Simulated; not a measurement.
**Ga2AsP: a faulty run and its cure**

Someone meant to compute Ga2AsP with PBE, plane waves and PAW and wrote this input.

```yaml
crystal:
  lattice:
    - [1.965109438, 1.134556463, 6.4172648725]
    - [-1.965109438, 1.134556463, 6.4172648725]
    - [0.0, -2.2691129261, 6.4172648725]
  atoms:
    - { symbol: Ga, position: [0.9975557, 0.9975557, 0.9975557] }
    - { symbol: Ga, position: [0.50249104, 0.50249104, 0.50249104] }
    - { symbol: P, position: [0.62501978, 0.62501978, 0.62501978] }
    - { symbol: As, position: [0.12493347, 0.12493347, 0.12493347], spin: 2.0 }
basis:
  ecutwfc: 420
kpoints:
  mp_grid: { grid: [12, 12, 12] }
hamiltonian:
  xc: pbe
scf:
  occupations: { method: gaussian, width: 0.02 }
output:
  forces: true
  stress: true
  eigenvalues: true
  populations: true
magnetization:
  spin_polarized: false
```

Command:

```bash
dft run input.yaml --threads 1 --pin off --max-ram 2560MiB --backend cpu --events-out ev --progress --plain --runs-dir out
```

Output, shortened:

```text
Error: inconsistent input (magnetization.spin_polarized): false but per-atom `spin:`, `per_species`, `initial_magnetization`, `magnetic_field`, or `spin_locking` is set
```

Question: Which fault does the input hold?
A. A smearing wider than the gap allows
B. A cutoff meant in rydberg typed as eV
C. Starting moments without spin polarisation
D. Spin-orbit coupling without non-collinear spin
E. An atom listed twice

Answer: C. Moments need two spin channels. The cure is the moments removed, as this run is meant to be without spin (a magnetic crystal would need spin polarisation switched on instead).

The change to the input:

```diff
 crystal:
   atoms:
-    - { symbol: As, position: [0.12493347, 0.12493347, 0.12493347], spin: 2.0 }
+    - { symbol: As, position: [0.12493347, 0.12493347, 0.12493347] }
-magnetization:
-  spin_polarized: false
```

The mended run converges, with a gap on the mesh of 1.00 eV, a pressure of 2.66 GPa.

Time of the mended run: 69 s on 1 thread of Arm Neoverse V2 (shared host), peak memory 0.58 GiB.